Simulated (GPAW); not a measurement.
Wanted: an ASE script for a GPAW 26.7.0 run.

```yaml
Task: relaxation of cell and atoms
Functional: RPBE
Dispersion: D4
Potentials_or_basis: the program's PAW data sets (release 1.2.1) made for this functional
Cutoff: 800 eV
Basis: pw
k_mesh: 10 × 10 × 10
Occupations: fermi-dirac, width 0.05 eV
Spin: no spin polarisation
Maxiter: 150
Optimizer: BFGS
Fmax: 0.05 eV/Å
Max_steps: 100
Convergence: density=1e-05 forces=0.0001
```

The structure of NbC (Niobocarbide) lies in NbC.xyz:

```xyz
2
Lattice="0.0000000000 2.2345500000 2.2345500000 2.2345500000 0.0000000000 2.2345500000 2.2345500000 2.2345500000 0.0000000000" Properties=species:S:1:pos:R:3 pbc="T T T"
Nb     0.0000000000      0.0000000000      0.0000000000
C      2.2345500000      2.2345500000      2.2345500000
```

These files were run (other wordings do the same):

run.py

```python
from ase.calculators.mixing import SumCalculator
from ase.filters import FrechetCellFilter
from ase.io import read, write
from ase.optimize import BFGS
from dftd4.ase import DFTD4
from gpaw import GPAW, PW

atoms = read('NbC.xyz')

calc = GPAW(mode=PW(800),
            xc='RPBE',
            kpts={'size': (10, 10, 10), 'gamma': True},
            occupations={'name': 'fermi-dirac', 'width': 0.05},
            nbands=19,
            convergence={'density': 1e-05, 'forces': 0.0001},
            maxiter=150,
            txt='gpaw.txt')
atoms.calc = SumCalculator([calc, DFTD4(method='rpbe')])
opt = BFGS(FrechetCellFilter(atoms), trajectory='relax.traj', logfile='-')
done = opt.run(fmax=0.05, steps=100)
calc.write('gs.gpw')
write('result.traj', atoms)
print('Converged:', done)
print('Cell:', atoms.cell.cellpar().round(4))
print('Volume:', round(atoms.get_volume(), 4))
print(atoms.get_scaled_positions().round(5))
```

Potentials or basis: the program's PAW data sets (release 1.2.1) made for this functional, pw.

The run is started by

```sh
$ OMP_NUM_THREADS=1 python run.py
```

It gave:

* Relaxed volume: 10.97 Å³/atom
* Relaxed cell: a = 3.142 Å, b = 3.142 Å, c = 3.142 Å, α = 60.00°, β = 60.00°, γ = 60.00°
* Space group after relaxing (to 0.05 Å): Fm-3m (No. 225)
* Energy gained by relaxing: 2.7 meV/atom
* Ionic steps: 3
* Pressure after relaxing: 0.1 GPa
* Band gap on the k mesh: none (metal or under the smearing width)
* Dispersion energy per atom: -0.686 eV

Caveat: the real-space grid changes only in steps as the cell moves; pairwise dispersion overbinds metals, which lowers pressure and volume.

It took 2.9 min on 1 thread of Intel(R) Xeon(R) Platinum 8259CL CPU @ 2.50GHz (Skylake/Cascade Lake), on a shared host, peak memory 0.26 GiB.
